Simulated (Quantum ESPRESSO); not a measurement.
In2Au:

```
CELL_PARAMETERS angstrom
0.00000 3.25100 3.25100
3.25100 0.00000 3.25100
3.25100 3.25100 0.00000
ATOMIC_POSITIONS crystal
Au 0.00000 0.00000 0.00000
In 0.75000 0.75000 0.75000
In 0.25000 0.25000 0.25000
```

| Quantity | Value |
| --- | --- |
| Program | Quantum ESPRESSO 7.5 |
| Task | phonons and electron-phonon coupling |
| Functional | PBE |
| Potentials or basis | GBRV 1.5 PBE |
| Cutoff | 762 eV |
| Density cutoff | 6095 eV |
| k mesh | 3 × 3 × 3 |
| Occupations | methfessel-paxton, width 0.272 eV |
| Spin | no spin polarisation |
| Mixing beta | 0.5 |
| Most SCF iterations | 120 |
| SCF threshold | 6e-10 Ry |
| q mesh | 3 × 3 × 3 |

The cell and the atoms were relaxed first, to 24.29 Å³/atom (a = 4.688 Å, b = 4.688 Å, c = 4.688 Å, α = 60.00°, β = 60.00°, γ = 60.00°), and the response was taken there.

Levels for the coupling come from a 12 × 12 × 12 mesh; ten broadenings of the double delta from 0.07 to 0.68 eV; Tc from the McMillan formula in the Allen-Dynes form.

Problem. How strong is the electron-phonon coupling, and what superconducting temperature follows?

Solution. Over broadenings from 0.27 to 0.54 eV, λ lies between 0.49 and 0.52 and ω_log near 87 K, which gives Tc from 0.9 to 1.3 K at μ* = 0.10 and from 0.5 to 0.8 K at μ* = 0.13.

Electron-phonon coupling by broadening of the double delta (levels on a 12 × 12 × 12 mesh):
| broadening (eV) | λ | N(E_F) (states/eV a spin and cell) | ω_log (K) | Tc, μ* 0.10 (K) | Tc, μ* 0.13 (K) |
| --- | --- | --- | --- | --- | --- |
| 0.07 | 0.68 | 0.548 | 95 | 3.1 | 2.4 |
| 0.14 | 0.56 | 0.610 | 92 | 1.7 | 1.1 |
| 0.20 | 0.54 | 0.594 | 89 | 1.5 | 1.0 |
| 0.27 | 0.52 | 0.573 | 88 | 1.3 | 0.8 |
| 0.34 | 0.51 | 0.557 | 87 | 1.1 | 0.7 |
| 0.41 | 0.50 | 0.546 | 87 | 1.0 | 0.6 |
| 0.48 | 0.49 | 0.539 | 86 | 1.0 | 0.6 |
| 0.54 | 0.49 | 0.536 | 86 | 0.9 | 0.5 |
| 0.61 | 0.48 | 0.534 | 86 | 0.9 | 0.5 |
| 0.68 | 0.48 | 0.533 | 85 | 0.9 | 0.5 |

Coupling and linewidth of each mode at the computed q points (broadening 0.27 eV):
| q | cm⁻¹ | λ of the modes | linewidths (GHz) |
| --- | --- | --- | --- |
| (0.00, 0.00, 0.33) | 27 27 64 102 102 102 121 122 122 | 0.24 0.25 0.04 0.07 0.06 0.05 0.04 0.03 0.03 | 1 1 1 5 4 3 4 3 3 |
| (0.00, 0.33, 0.33) | 40 40 75 83 83 94 128 131 131 | 0.05 0.04 0.08 0.07 0.07 0.06 0.10 0.02 0.02 | 1 0 3 3 3 3 10 2 2 |
| (0.00, 0.33, -0.33) | 40 57 62 76 82 109 123 132 136 | 0.10 0.01 0.07 0.02 0.05 0.02 0.04 0.02 0.04 | 1 0 2 1 2 2 4 2 5 |

Eliashberg function at a broadening of 0.27 eV:
| cm⁻¹ | α²F |
| --- | --- |
| 4 | 0.000 |
| 11 | 0.001 |
| 18 | 0.005 |
| 25 | 0.061 |
| 32 | 0.167 |
| 39 | 0.158 |
| 46 | 0.082 |
| 53 | 0.064 |
| 60 | 0.030 |
| 68 | 0.081 |
| 75 | 0.046 |
| 82 | 0.182 |
| 89 | 0.164 |
| 96 | 0.169 |
| 103 | 0.171 |
| 110 | 0.228 |
| 117 | 0.000 |
| 125 | 0.336 |
| 132 | 0.466 |
| 139 | 0.041 |

The smallest broadenings aren't converged on these meshes, and μ* is assumed, not computed; spin fluctuations are left out.

Caveat: the k mesh is coarse (spacing up to 0.56 Å⁻¹), so the values aren't converged; the mesh is thin for the phonons of a metal; λ from interpolated matrix elements is rough: modes that symmetry makes equal can differ by tens of percent.

Timing: the Quantum ESPRESSO run behind this (3 atoms in its input) took 23 min on 4 MPI ranks of AMD EPYC 7R43 (Zen 3). The host was shared with other jobs.
